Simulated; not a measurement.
Stiffness of ZrB from strained cells

```xyz
2
Lattice="0.0000 2.3250 2.3250 2.3250 0.0000 2.3250 2.3250 2.3250 0.0000" Properties=species:S:1:pos:R:3 pbc="T T T"
Zr    0.0000    0.0000    0.0000
B     2.3250    2.3250    2.3250
```

Atoms are numbered in the order listed.

The geometry is COD entry 9008776, unchecked; take it as a test cell.

Spin polarisation is left out, and whether a magnetic state lies lower isn't shown here.

These are results of an electronic-structure code, DFT, PBEsol, all-electron LAPW, scalar-relativistic, not measurements.

Sampling and basis: a Γ-centred 14×14×14 k mesh, Fermi–Dirac smearing of 0.05 eV, basis error target 0.25 meV/atom, no spin polarisation.

The unstrained cell is at 29.4 GPa. Large strains and very small stresses are left out. Each strain is applied once, with fractional coordinates held (clamped ions), and σ below is the change of stress, positive in tension. One finite strain gives stress–strain coefficients at this pressure with an error of the order of the strain times third-order constants, a few per cent for each per cent of strain. In a metal the k mesh adds noise of tens of per cent to soft shears.

(1) With equal xy, yz and zx engineering shear strains of -1 %, the run gives σxy = -0.52 GPa and γxy = 2εxy = -0.0100. Which stiffness follows?

(2) Estimate the stiffness probed by this change, and the stress that it gives: equal xy, yz and zx engineering shear strains of +1 %.

(3) The two estimates of C44 (clamped ions) differ. Why, and which value is best?

## Answers

(1) C44 (clamped ions) = σxy/γxy = 52 GPa.

(2) σxy = 0.57 GPa and γxy = 2εxy = 0.0100, so C44 (clamped ions) = σxy/γxy = 57 GPa.

(3) Finite strains add third-order terms, and in a metal the k mesh adds noise; two strains on one mesh can't tell these apart, so neither value is shown to be the better.

Cost: 3 timed runs behind this (inputs of 2 atoms) took 19 to 55 s of wall time each, on one thread of Arm Neoverse V2 or Intel Xeon Platinum 8488C (Sapphire Rapids). Launch command: `dft run input.yaml --threads 1 --pin off --max-ram 3072MiB --backend cpu --events-out ev --progress --plain --runs-dir out`. The hosts were shared, and the program was a development build.
